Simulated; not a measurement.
Na$_{3}$P: the gap from level to level

A database entry relaxed whole under PBEsol at zero pressure (P6_3/mmc, No. 194):

```
CELL_PARAMETERS angstrom
4.92449 0.00000 0.00000
-2.46225 4.26473 0.00000
0.00000 0.00000 8.77203
ATOMIC_POSITIONS crystal
Na 0.00000 0.00000 0.25000
Na 0.00000 0.00000 0.75000
Na 0.33333 0.66667 0.57959
Na 0.66667 0.33333 0.07959
Na 0.33333 0.66667 0.92041
Na 0.66667 0.33333 0.42041
P 0.33333 0.66667 0.25000
P 0.66667 0.33333 0.75000
```

Its volume is 23.03 Å³ an atom, -2.5 % against the entry's 23.62, which is old or was flagged in a check.

Single points on this cell with plane-wave PAW DFT (hybrids 420 eV; fermi-dirac occupations of width 0.020 eV; no moments): HSE06 on a 6×6×4 Γ-centred mesh; PBE0 on a 6×6×4 Γ-centred mesh. A PBEsol run on the same cell placed the band edges, to judge whether these meshes hold them.

Task: How do gap, pressure and charges move from level to level?

Result: The runs give:

```json
{"level": "HSE06", "gap (eV), or kind": "1.09", "pressure (GPa)": "0.1", "Bader charge of Na (e)": "+0.76", "Bader charge of P (e)": "-2.29"}
{"level": "PBE0", "gap (eV), or kind": "1.67", "pressure (GPa)": "0.1", "Bader charge of Na (e)": "+0.77", "Bader charge of P (e)": "-2.30"}
```

PBE0 keeps its exact exchange at long range, where HSE06 screens it, and its gap is wider by 0.57 eV on their common mesh.

Caveats: the relaxation kept the start's symmetry; HSE06 is read on its mesh and at the zone's corners, PBE0 on its mesh alone; hybrid pressures are good to a few tenths of a GPa; pressure is positive in compression.

Run times: 4 timed runs behind this (inputs of 8 atoms) took 16 s to 7.6 min of wall time each, on 2 threads of Arm Neoverse V1. Launch command: `dft run input.yaml --threads 2 --pin off --max-ram 5632MiB --backend cpu --events-out ev --progress --plain --runs-dir out`. The hosts were shared with other jobs. The program was a development build.
